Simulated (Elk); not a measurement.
# Sn: single point with PBEsol

Crystal: Sn.

```xyz
2
Lattice="0.0000 3.2333 3.2333 3.2333 0.0000 3.2333 3.2333 3.2333 0.0000" Properties=species:S:1:pos:R:3 pbc="T T T"
Sn    4.8500    4.8500    4.8500
Sn    3.2333    3.2333    3.2333
```

This isn't the form of Sn at room conditions, which is tetragonal (white tin).

* Program: Elk 11.2.3 (patched build)
* Task: single point
* Functional: PBEsol
* Potentials or basis: APW+lo converged
* rgkmax: 10
* k mesh: 7 × 7 × 7
* Occupations: fermi-dirac, width 0.05 eV
* Spin: no spin polarisation

| Property | Result |
| --- | --- |
| Band gap on the k mesh | none (metal or under the smearing width) |
| Density of states at the Fermi level | 0.23 states/eV per cell |

Levels at points of the mesh, in eV from the Fermi level:
| k point | band 17 | band 18 | band 19 | band 20 | band 21 | band 22 | band 23 | band 24 |
| --- | --- | --- | --- | --- | --- | --- | --- | --- |
| (0.00, 0.00, 0.00) | -10.64 | -0.56 | 0.15 | 0.15 | 0.15 | 2.21 | 2.21 | 2.21 |

Run time: 110 s on 2 threads of Arm Neoverse V2, with other jobs on the host, peak memory 0.25 GiB.

Caveat: some core charge leaks from the spheres.
